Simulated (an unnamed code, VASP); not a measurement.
**One calculation of CaF2, two programs**

```xyz
3
Lattice="3.7496 0.0000 0.0000 0.0000 3.7496 0.0000 0.0000 0.0000 3.0229" Properties=species:S:1:pos:R:3 pbc="T T T"
Ca    0.0000    0.0000    1.5114
F     0.0000    1.8748    0.0000
F     1.8748    0.0000    0.0000
```

The cell comes from a database or a generator and needn't be the stable form of this composition.

Alike in both runs: task single point; functional PBE; k mesh 4 × 4 × 6; occupations gaussian, width 0.1 eV; no spin polarisation.

```csv
,VASP,unnamed code
version,VASP 6.6.1,unnamed code
potentials or method,"VASP PAW PBE potentials, release 64 (Ca_sv, F)","scalar-relativistic, plane waves, PAW"
plane-wave cutoff (eV),520,420
valence electrons in the cell,24,24
```

The unnamed code gave:

| Item | Value |
| --- | --- |
| gap on the k mesh at the Fermi level (eV) | 5.16 |
| least direct gap on the mesh (eV) | 5.75 |
| pressure (GPa) | -0.2 |
| largest component of the traceless stress (GPa) | 0.09 |

Question: Estimate VASP's values.

Answer: gap on the k mesh at the Fermi level (eV): 5.14; least direct gap on the mesh (eV): 5.74; pressure (GPa): 0.0; largest component of the traceless stress (GPa): 0.04.

A k mesh can miss the band edges.

How long it took:

- unnamed code: 2.3 s of wall time on 1 thread (processor not recorded), started by `dft run input.yaml --threads 1 --pin off --max-ram 1331MiB --backend cpu --events-out ev --progress --plain --runs-dir out`.

Each run was timed once on a shared host, so it is rough. A run may also have computed things that aren't shown. The unnamed code was a development build.
